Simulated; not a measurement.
## Y, hcp: geometry optimisation

These are results of DFT, PBE, plane waves (420 eV) with PAW, scalar-relativistic, not measurements.

k-point mesh 10×10×6, Fermi-Dirac smearing 0.05 eV, starting moments 1.00 ×2 μB. Cell and atoms relax.

Starting structure:

```xyz
2
Lattice="3.6474 0.0000 0.0000 -1.8237 3.1587 0.0000 0.0000 0.0000 5.7306" Properties=species:S:1:pos:R:3 pbc="T T T"
Y     0.0000    2.1058    1.4326
Y     1.8237    1.0529    4.2980
```

**Question.** The pressure at the start is -0.2 GPa. By how much does the volume change?

**Answer.** From 33.01 to 32.85 Å³ per atom, -0.5 %. The final cell has a = 3.659 Å, c = 5.667 Å (c/a = 1.549).

**Question.** How much energy does the relaxation gain?

**Answer.** 0.9 meV per atom.

Path of the relaxation (the plane waves are chosen anew near the end, which can shift the energy a little):

| step | E − E(final) (meV/atom) | V (Å³/atom) | P (GPa) | max force (eV/Å) |
| --- | --- | --- | --- | --- |
| 0 | 0.91 | 33.012 | -0.21 | 0.000 |
| 1 | 0.05 | 32.833 | 0.01 | 0.000 |
| 2 | 0.00 | 32.846 | -0.01 | 0.000 |
| 3 | 0.00 | 32.846 | -0.01 | 0.000 |

**Question.** Which magnetic state does it end in?

**Answer.** non-magnetic.

Run time: a run of the PBE relaxation behind this (2 atoms in its input) needed 7.8 s on 4 threads (processor not recorded). The program was a development build.
